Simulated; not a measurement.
**CdTe: other elements on the same sites**

These are results of DFT PBE, scalar-relativistic, plane waves, PAW, not measurements. Run with 420 eV cutoff, 10×10×10 k-mesh, Gaussian smearing of 0.02 eV, no spin polarisation.

Reference structure (relaxed):

```xyz
2
Lattice="0.0000 3.3096 3.3096 3.3096 0.0000 3.3096 3.3096 3.3096 0.0000" Properties=species:S:1:pos:R:3 pbc="T T T"
Cd    0.0000    0.0000    0.0000
Te    1.6548    1.6548    1.6548
```

Each substitution replaces an element on all its sites; cell and atoms are then relaxed within the symmetry of the start. The crystals needn't be the stable forms of their compositions. Lengths are those of the primitive cell. Mesh and smearing follow each crystal's size and gap, and all runs are without spin polarisation.

Spin-orbit coupling is left out, which matters for the bands and energies of heavy elements.

(1) Give the relaxed structure after Cd→Zn, Te→Se.

(2) Give the relaxed structure after Cd→In, Te→Sb.

## Answers

(1)
```xyz
2
Lattice="0.0000 2.8667 2.8667 2.8667 0.0000 2.8667 2.8667 2.8667 0.0000" Properties=species:S:1:pos:R:3 pbc="T T T"
Zn    0.0000    0.0000    0.0000
Se    1.4333    1.4333    1.4333
```
Symmetry: F-43m, No. 216, cubic system. Conventional cell: a = 5.733 Å, b = 5.733 Å, c = 5.733 Å, α = 90.00°, β = 90.00°, γ = 90.00°. Around Zn (site symmetry -43m) lie 4 Se at 2.48 Å. Se (site symmetry -43m) has 4 Zn at 2.48 Å as nearest neighbours.

(2)
```xyz
2
Lattice="0.0000 3.3177 3.3177 3.3177 0.0000 3.3177 3.3177 3.3177 0.0000" Properties=species:S:1:pos:R:3 pbc="T T T"
In    0.0000    0.0000    0.0000
Sb    1.6589    1.6589    1.6589
```
The structure is cubic, space group F-43m (No. 216). The conventional cell has a = 6.635 Å, b = 6.635 Å, c = 6.635 Å, α = 90.00°, β = 90.00°, γ = 90.00°. In (site symmetry -43m) has 4 Sb at 2.87 Å as nearest neighbours. Sb (site symmetry -43m) is surrounded by 4 In at 2.87 Å.

Time and hardware: 12 of the runs behind this (inputs of 2 atoms) took 2.2 to 29 s of wall time each (median 8 s), on one thread of Arm Neoverse V2 or Intel Xeon 6975P-C (Granite Rapids). Launch command: `dft run input.yaml --threads 1 --pin off --max-ram 2560MiB --backend cpu --events-out ev --progress --plain --runs-dir out`. The hosts were shared with other jobs. The program was a development build.
